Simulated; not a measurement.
Input, command and steps of a relaxation.

```yaml
crystal:
  lattice:
    - [-5.657304535, 4.9807515911, 0.0]
    - [5.657304535, 4.9807515911, 0.0]
    - [0.0, 0.0, -7.5401868791]
  atoms:
    - { symbol: Zr, position: [0.6414346698, 0.6445568789, 0.3728261169] }
    - { symbol: Zr, position: [0.6451631746, 0.6480746678, 0.8782264472] }
    - { symbol: Si, position: [0.9811414538, 0.3101288728, 0.3742220603] }
    - { symbol: Zr, position: [0.978465908, 0.3107722234, 0.8739017376] }
    - { symbol: Zr, position: [0.3080326448, 0.9780106157, 0.3729382678] }
    - { symbol: Zr, position: [0.3131356908, 0.9817704706, 0.8767152079] }
    - { symbol: Zr, position: [0.358327471, 0.3510756737, 0.1285249818] }
    - { symbol: Si, position: [0.3588418543, 0.35718852, 0.62273863] }
    - { symbol: Si, position: [0.6912808462, 0.024232997, 0.1260850644] }
    - { symbol: Zr, position: [0.6908447658, 0.0198872547, 0.6247194957] }
    - { symbol: Zr, position: [0.0223259592, 0.6891464041, 0.1243050696] }
    - { symbol: Zr, position: [0.0194460867, 0.6899640618, 0.6250207267] }
    - { symbol: Zr, position: [0.9264106157, 0.9252722223, 0.3788858675] }
    - { symbol: Si, position: [0.9232887239, 0.9190149186, 0.8805894618] }
    - { symbol: Si, position: [0.2590104733, 0.5908092393, 0.3757332025] }
    - { symbol: Si, position: [0.2602872298, 0.5935602714, 0.8764466162] }
    - { symbol: Zr, position: [0.5871065381, 0.2517782694, 0.3722036289] }
    - { symbol: Si, position: [0.5915315071, 0.2554927814, 0.8728416891] }
    - { symbol: Si, position: [0.0801163131, 0.0763345204, 0.1231497325] }
    - { symbol: Si, position: [0.0808099253, 0.0792294322, 0.6250137701] }
    - { symbol: Si, position: [0.4090077502, 0.747413554, 0.1218835956] }
    - { symbol: Zr, position: [0.4120550372, 0.7406137855, 0.6278593378] }
    - { symbol: Si, position: [0.7439711375, 0.4139979942, 0.1227389234] }
    - { symbol: Si, position: [0.7477922078, 0.4157767934, 0.626248341] }
  symmetry: { detect: false }
basis:
  ecutwfc: 420
kpoints:
  mp_grid: { grid: [2, 2, 2], shift: [0.5, 0.5, 0.5] }
hamiltonian:
  xc: pbe
scf:
  occupations: { method: gaussian, width: 0.1 }
  lower_state_search: "off"
output:
  forces: true
  stress: true
  eigenvalues: true
relax:
  adjacent_minimum: "off"
  f_tol: 0.04
  max_steps: 50
  cell: { stress_tol: 0.3 }
```

```bash
dft run input.yaml --threads 4 --pin off --max-ram 9216MiB --backend cpu --events-out ev --progress --plain --runs-dir out
```

Computed with DFT PBE, scalar-relativistic, plane waves, PAW.

Of 25 frames 8 are shown, positions in Å and forces in eV/Å; the SCF threshold varies from step to step. Steps run on the plane waves of an earlier cell, with a Pulay correction in the pressure. The basis is chosen afresh for the last frame, the zero of the energies, and at times for earlier ones too; energy and pressure can step there, also at an unchanged geometry. Where two frames share a geometry here, they differ by under 2 meV/atom and 0.3 GPa. The mark taken_back stands on steps that the optimiser undid.

```xyz
24
Lattice="-5.6573 4.9808 0.0000 5.6573 4.9808 0.0000 0.0000 0.0000 -7.5402" Properties=species:S:1:pos:R:3:forces:R:3 pbc="T T T" step=1 free_energy_over_end_meV_per_atom=462.81 pressure_GPa=10.21
Zr    0.0177    6.4052   -2.8112   -0.3597   -0.5849    0.6483
Zr    0.0165    6.4413   -6.6220   -0.3816    0.1034   -1.0881
Si   -3.7961    6.4315   -2.8217    0.3943    0.2870    0.1206
Zr   -3.7773    6.4214   -6.5894   -0.1390    0.2830   -0.1037
Zr    3.7903    6.4055   -2.8120    0.1868   -0.2369    0.3866
Zr    3.7827    6.4496   -6.6106    0.4019    0.4881   -0.5470
Zr   -0.0410    3.5334   -0.9691    1.5320   -0.1344    1.3974
Si   -0.0094    3.5664   -4.6956    0.0634   -0.3412   -0.4468
Si   -3.7737    3.5638   -0.9507   -0.2053   -0.7921    0.9132
Zr   -3.7958    3.5400   -4.7105   -0.2011    1.8733   -2.4337
Zr    3.7724    3.5437   -0.9373   -1.2805   -0.2614    0.4095
Zr    3.7933    3.5334   -4.7128   -1.3526   -0.3267   -0.5879
Zr   -0.0064    9.2228   -2.8569    2.3841   -1.4419    1.7001
Si   -0.0242    9.1761   -6.6398    0.4868    0.7255    0.2093
Si    1.8771    4.2327   -2.8331    0.0877   -1.3210    1.6394
Si    1.8854    4.2528   -6.6086   -0.1273   -1.8967   -1.7561
Zr   -1.8971    4.1783   -2.8065   -1.1642   -1.1057   -0.2109
Si   -1.9011    4.2188   -6.5814    0.1543    0.4378   -0.0140
Si   -0.0214    0.7792   -0.9286    0.1614    1.0299    1.2764
Si   -0.0089    0.7971   -4.7127    0.2146    0.8400   -1.8738
Si    1.9145    5.7598   -0.9190   -0.0408   -0.4381   -0.3651
Zr    1.8588    5.7412   -4.7342   -0.2186    1.4286    0.4320
Si   -1.8668    5.7676   -0.9255   -0.2856    0.9725    0.9931
Si   -1.8783    5.7954   -4.7220   -0.3109    0.4119   -0.6987
24
Lattice="-5.4808 5.1581 -0.0628 5.3892 5.0541 0.0164 -0.0528 0.0352 -8.1720" Properties=species:S:1:pos:R:3:forces:R:3 pbc="T T T" step=4 free_energy_over_end_meV_per_atom=214.42 pressure_GPa=-0.31
Zr   -0.1909    6.5852   -2.8250    0.0252    0.1098    0.3956
Zr   -0.0896    6.7606   -7.4397    0.2174    0.1034   -0.0400
Si   -3.5867    6.8240   -3.1206    0.4831    0.3366    0.0627
Zr   -3.7574    6.7237   -7.1488   -0.0625    0.1373   -0.0361
Zr    3.6423    6.4652   -2.9960    0.0477   -0.2365    0.0975
Zr    3.4838    6.7184   -7.1857   -0.0648    0.1227   -0.1589
Zr   -0.0298    3.6350   -0.9596   -0.4283   -0.0369   -0.1256
Si   -0.0957    3.4227   -5.1642   -0.1495   -0.6449    0.0304
Si   -3.6022    3.3181   -0.8015    0.2616   -0.5027   -0.0644
Zr   -3.7177    3.8630   -5.6371    0.0808   -0.0905    0.3519
Zr    3.5511    3.5949   -1.0244    0.4404    0.0546    0.0024
Zr    3.4783    3.5879   -5.1055    0.1907   -0.0075    0.0803
Zr    0.3637    9.4559   -2.9924    0.1553    0.0043   -0.1137
Si   -0.2180    9.5766   -7.2961   -0.4468    0.1934   -0.2101
Si    1.6890    4.2758   -2.9939   -0.1745    0.0008   -0.1270
Si    1.7046    4.3297   -7.2398    0.0261    0.3667    0.3144
Zr   -2.0741    4.2641   -3.0886    0.2236    0.0441   -0.2591
Si   -1.7977    4.5226   -7.2258    0.3341    0.3091   -0.2553
Si   -0.0131    0.9024   -0.9162    0.0581   -0.0643    0.0402
Si   -0.0848    0.7491   -5.1693   -0.1940   -0.0361    0.1336
Si    1.8178    5.7609   -1.0370    0.0147    0.0554   -0.1766
Zr    1.4842    5.9076   -5.0807   -1.0634   -0.1685    0.2807
Si   -1.9775    5.9697   -0.9863   -0.3154   -0.0433   -0.0544
Si   -1.7996    5.9804   -5.2204    0.3405   -0.0070   -0.1684
24
Lattice="-5.4611 5.3863 0.0592 5.0420 4.9102 -0.0327 0.0612 -0.0201 -8.3184" Properties=species:S:1:pos:R:3:forces:R:3 pbc="T T T" step=8 free_energy_over_end_meV_per_atom=103.23 pressure_GPa=0.39
Zr   -0.2170    6.8566   -2.7041    0.0804   -0.0285   -0.2157
Zr   -0.2270    6.9282   -7.7556    0.0310    0.2479   -0.1313
Si   -3.0630    7.0127   -3.2916   -0.4003   -0.1464    0.5870
Zr   -3.8048    6.9145   -7.1766   -0.0380   -0.0025   -0.1452
Zr    3.2120    6.2715   -3.2384   -0.1113    0.0628    0.0159
Zr    3.1368    6.6640   -7.0663    0.0439   -0.0150    0.0449
Zr   -0.3499    3.7510   -0.8033    0.4467    0.2131    0.0955
Si    0.0351    2.9340   -5.1262    0.0614   -0.0625    0.0151
Si   -3.0384    3.1039   -1.0784   -0.1466    0.0598   -0.1350
Zr   -3.7085    3.9037   -5.4524   -0.1344   -0.2059   -0.0030
Zr    3.2308    3.4973   -1.1765   -0.3060   -0.0507   -0.0589
Zr    3.1970    3.5731   -5.0544    0.0925    0.0406    0.0033
Zr    0.4234    9.7649   -2.7056   -0.1112    0.2300    0.4713
Si   -0.5352    9.6621   -7.3089    0.1047   -0.1345   -0.1185
Si    1.1872    4.1889   -3.0496    0.2545    0.0899    0.0776
Si    1.6763    4.3022   -7.3460    0.1770   -0.0573    0.0483
Zr   -1.5834    4.3325   -3.3784   -0.4299    0.0513   -0.1838
Si   -1.8407    4.7150   -7.1685   -0.0931    0.0127    0.0763
Si   -0.2579    1.0197   -0.8329   -0.1936   -0.0326   -0.1081
Si    0.0637    0.5743   -5.1433   -0.0007    0.0629    0.1286
Si    1.6326    5.6723   -1.0400   -0.0233   -0.0150    0.0292
Zr    0.7305    5.6540   -5.2398    0.2425   -0.1440   -0.3535
Si   -2.3582    5.9694   -1.1199    0.1098    0.0159    0.1216
Si   -1.9280    6.2824   -5.2764    0.3441   -0.1920   -0.2617
24
Lattice="-5.6968 5.6673 0.1380 4.9592 4.8296 -0.1488 0.1911 0.0082 -8.0230" Properties=species:S:1:pos:R:3:forces:R:3 pbc="T T T" step=11 free_energy_over_end_meV_per_atom=34.20 pressure_GPa=-0.07
Zr   -0.2722    6.9640   -2.8047    0.1904    0.2384    0.2939
Zr   -0.3050    7.3474   -7.7117    0.0369   -0.4480   -0.0629
Si   -3.2545    6.9464   -3.2211    0.0696   -0.2756   -0.5088
Zr   -3.9786    7.0899   -6.8979   -0.1184    0.1125    0.1070
Zr    3.0348    6.2949   -3.3281    0.2166    0.0446    0.0144
Zr    3.1623    6.9418   -6.6181    0.0754    0.3168    0.0190
Zr   -0.3358    4.0021   -0.6466    0.0235   -0.0667   -0.1137
Si    0.2820    2.8233   -4.7303   -0.2359    0.3704   -0.1065
Si   -3.0431    3.3342   -1.0341   -0.1843    0.2368   -0.1369
Zr   -4.0870    3.9977   -5.2643   -0.1608   -0.1467    0.0849
Zr    2.9279    3.2817   -1.5281   -0.0550   -0.4058    0.2398
Zr    3.1923    3.5552   -4.7358    0.1228   -0.0803   -0.0678
Zr    0.0613   10.0844   -2.1294   -0.1163   -0.0033   -0.0816
Si   -0.9504    9.9229   -7.2002   -0.1314    0.1164   -0.1562
Si    1.0023    4.4668   -3.0163   -0.1413   -0.0675   -0.0980
Si    2.2028    4.1378   -7.1916    0.0506    0.0284   -0.1531
Zr   -1.8204    4.4078   -3.3892    0.0841   -0.1786   -0.0117
Si   -1.9325    4.9419   -6.7698   -0.1941   -0.0592   -0.0019
Si   -0.7271    1.2709   -0.7458    0.0648   -0.0227    0.1255
Si    0.2105    0.5257   -4.7840   -0.0968   -0.1202    0.2087
Si    1.6104    5.8218   -0.9723   -0.0653    0.0147    0.3077
Zr    0.6030    5.4085   -5.5114   -0.0284   -0.2100   -0.0412
Si   -2.4497    6.0706   -1.0367   -0.0494    0.0090    0.0731
Si   -1.7900    6.6610   -5.1680    0.6427    0.5963    0.0661
24
Lattice="-5.7243 5.8010 0.1027 4.9093 4.8753 -0.0728 0.1169 -0.0227 -7.8956" Properties=species:S:1:pos:R:3:forces:R:3 pbc="T T T" step=15 free_energy_over_end_meV_per_atom=5.74 pressure_GPa=0.09
Zr   -0.2866    7.0627   -2.6472    0.0869    0.0459   -0.0391
Zr   -0.5704    7.4090   -7.5927   -0.1216    0.0659    0.0280
Si   -3.3286    6.8964   -3.4318   -0.0075   -0.0243   -0.0113
Zr   -4.0355    7.2398   -6.6137   -0.1405   -0.0084   -0.0139
Zr    3.0092    6.3656   -3.0748    0.1130    0.0948    0.0372
Zr    3.0807    7.1103   -6.4932    0.0070   -0.0233    0.1241
Zr   -0.4294    4.1473   -0.5714   -0.1894   -0.0727    0.0124
Si    0.1464    2.8705   -4.5869   -0.0536   -0.0685    0.0094
Si   -3.1320    3.4895   -1.0676    0.0313   -0.0019    0.0194
Zr   -4.3424    4.0164   -5.2188    0.0885    0.0958    0.0038
Zr    2.6696    2.9945   -1.4737   -0.1002   -0.1326   -0.1013
Zr    3.0804    3.5522   -4.5271    0.0005   -0.1014   -0.0747
Zr   -0.1308   10.1972   -2.1006   -0.0630   -0.0460    0.0151
Si   -1.0813   10.1121   -7.2380    0.0305    0.0074    0.0078
Si    0.9144    4.5434   -2.9148   -0.0047   -0.0337    0.0128
Si    2.2392    4.1758   -7.0793    0.0295    0.0177   -0.0366
Zr   -1.8913    4.4518   -3.4849   -0.0155   -0.0253    0.0140
Si   -2.0858    5.0703   -6.5042    0.0516    0.0566   -0.0375
Si   -0.3719    1.4913   -0.7634    0.0726    0.0214    0.0364
Si    0.0519    0.5164   -4.6873    0.0498    0.0387    0.0024
Si    1.5214    5.9709   -0.7387    0.0357   -0.0286    0.0508
Zr    0.5606    5.3874   -5.4671    0.0454    0.1394   -0.0705
Si   -2.5349    6.0413   -1.0794    0.0169   -0.0208    0.0124
Si   -1.5302    6.9729   -5.0586    0.0367    0.0039   -0.0015
24
Lattice="-5.8315 5.8473 0.0232 4.9533 4.8499 -0.0342 0.0383 0.0083 -7.8048" Properties=species:S:1:pos:R:3:forces:R:3 pbc="T T T" step=18 free_energy_over_end_meV_per_atom=3.41 pressure_GPa=0.09 taken_back
Zr   -0.2968    7.0555   -2.6022   -0.0430    0.0409   -0.2277
Zr   -0.8734    7.5641   -7.5204    0.0082   -0.0850    0.1474
Si   -3.5529    6.8264   -3.6248    0.1108    0.0851   -0.1137
Zr   -4.1622    7.3577   -6.5291    0.0997   -0.0621    0.1164
Zr    3.0042    6.3751   -2.8162   -0.0766   -0.0296   -0.1111
Zr    3.1282    6.9988   -6.4578    0.0720    0.0949   -0.0338
Zr   -0.5138    4.1566   -0.6355   -0.1583    0.0699    0.1809
Si    0.1006    2.9068   -4.5402    0.0364    0.0702    0.0056
Si   -3.2226    3.5401   -1.0973    0.0722   -0.0779    0.0140
Zr   -4.4775    4.1874   -5.1686   -0.0153   -0.1030   -0.1656
Zr    2.4584    2.7457   -1.5482   -0.0436    0.1054   -0.0172
Zr    3.0445    3.5244   -4.4691   -0.2071   -0.1291   -0.1504
Zr   -0.2165   10.1641   -2.1194    0.1073   -0.1294    0.0363
Si   -1.1697   10.3142   -7.1573   -0.0740    0.0086    0.0066
Si    0.8874    4.5728   -2.9103    0.1044    0.1001   -0.1240
Si    2.2845    4.1785   -7.0815    0.0311    0.0117   -0.0097
Zr   -1.9422    4.4714   -3.5297    0.0154   -0.0571   -0.1307
Si   -2.1637    5.1060   -6.4595   -0.0073    0.0429   -0.0035
Si   -0.1160    1.5789   -0.8259    0.0881    0.0032    0.2068
Si   -0.0726    0.5619   -4.5620   -0.0444   -0.0466   -0.1076
Si    1.3081    6.0746   -0.5079    0.1164    0.1146    0.0746
Zr    0.5272    5.4463   -5.5193   -0.2011   -0.0431    0.2808
Si   -2.5930    5.9911   -1.1380    0.0421   -0.0121   -0.0148
Si   -1.5526    7.0100   -4.9981   -0.0334    0.0275    0.1403
24
Lattice="-5.8618 5.8819 0.0506 4.9353 4.8295 -0.0353 0.0572 -0.0116 -7.8078" Properties=species:S:1:pos:R:3:forces:R:3 pbc="T T T" step=22 free_energy_over_end_meV_per_atom=1.11 pressure_GPa=0.06
Zr   -0.2795    7.0491   -2.5991    0.0058    0.0355   -0.0226
Zr   -0.9403    7.5544   -7.4996   -0.0362   -0.0487   -0.0025
Si   -3.5744    6.8240   -3.6150    0.0117   -0.0228   -0.0157
Zr   -4.1723    7.3238   -6.4865    0.0035    0.0026   -0.0016
Zr    3.0013    6.3410   -2.7854    0.0065   -0.0371   -0.0162
Zr    3.1677    6.9793   -6.4196    0.0188    0.0612    0.0497
Zr   -0.5022    4.2002   -0.6237   -0.0369    0.0108    0.0277
Si    0.1539    2.8751   -4.4925   -0.0075    0.0030   -0.0216
Si   -3.1864    3.5742   -1.1323    0.0061   -0.0274   -0.0091
Zr   -4.5173    4.1971   -5.1689    0.0477    0.0282   -0.0110
Zr    2.4391    2.7219   -1.5632   -0.0704    0.0175    0.0647
Zr    3.0064    3.4833   -4.5119    0.0114    0.0213    0.0000
Zr   -0.2450   10.1649   -2.0663   -0.0013   -0.0084   -0.0214
Si   -1.2722   10.3041   -7.1606    0.0200   -0.0374    0.0164
Si    0.8972    4.5860   -2.9173    0.0077   -0.0480   -0.0014
Si    2.2194    4.1522   -7.0946   -0.0287    0.0327   -0.0343
Zr   -1.9373    4.4536   -3.5742   -0.0328   -0.0123    0.0422
Si   -2.1839    5.1039   -6.4594    0.0253   -0.0061   -0.0234
Si   -0.1079    1.5869   -0.7794    0.0500    0.0312   -0.0173
Si   -0.0805    0.5230   -4.5584   -0.0063    0.0107   -0.0065
Si    1.2646    6.1786   -0.3906    0.0044   -0.0050   -0.0002
Zr    0.4856    5.4439   -5.4906   -0.0023    0.0160    0.0059
Si   -2.5927    6.0053   -1.1838    0.0290   -0.0118    0.0049
Si   -1.5804    7.0156   -4.9646   -0.0255   -0.0057   -0.0065
24
Lattice="-5.8665 5.8820 0.0457 4.9365 4.8257 -0.0206 0.0442 -0.0190 -7.8162" Properties=species:S:1:pos:R:3:forces:R:3 pbc="T T T" step=25 free_energy_over_end_meV_per_atom=0.00 pressure_GPa=0.04
Zr   -0.2687    7.0428   -2.6009   -0.0104    0.0042   -0.0111
Zr   -0.9815    7.5416   -7.5035   -0.0023    0.0233    0.0178
Si   -3.5885    6.8131   -3.6239   -0.0061   -0.0062   -0.0069
Zr   -4.1871    7.3217   -6.4915   -0.0225   -0.0064   -0.0015
Zr    2.9951    6.3170   -2.7630    0.0098   -0.0035    0.0014
Zr    3.1674    6.9802   -6.4012   -0.0088    0.0036   -0.0026
Zr   -0.5012    4.2084   -0.6222    0.0014   -0.0070    0.0037
Si    0.1454    2.8686   -4.5010    0.0070   -0.0037    0.0015
Si   -3.1831    3.5688   -1.1468    0.0207    0.0212    0.0090
Zr   -4.5268    4.1964   -5.1789   -0.0022   -0.0021   -0.0243
Zr    2.4247    2.7111   -1.5600    0.0047   -0.0020   -0.0026
Zr    2.9978    3.4763   -4.5228    0.0021    0.0133    0.0187
Zr   -0.2503   10.1558   -2.0529    0.0018    0.0098    0.0094
Si   -1.2799   10.2948   -7.1506   -0.0069    0.0066    0.0051
Si    0.8879    4.5665   -2.9240    0.0046   -0.0120   -0.0064
Si    2.2089    4.1550   -7.1092    0.0163    0.0044   -0.0044
Zr   -1.9492    4.4415   -3.5724   -0.0190   -0.0148   -0.0022
Si   -2.1933    5.0964   -6.4667   -0.0069   -0.0065    0.0010
Si   -0.1024    1.5918   -0.7766    0.0125   -0.0085    0.0032
Si   -0.0881    0.5165   -4.5544   -0.0010   -0.0008   -0.0123
Si    1.2509    6.2002   -0.3516    0.0075   -0.0094    0.0087
Zr    0.4733    5.4392   -5.4920    0.0038   -0.0024    0.0008
Si   -2.5920    5.9997   -1.1945   -0.0059   -0.0153   -0.0033
Si   -1.5937    7.0050   -4.9617   -0.0002    0.0142   -0.0027
```

It took 3.8 min on 4 threads of Arm Neoverse V2, on a shared host, peak memory 1.3 GiB.

The k mesh is coarse.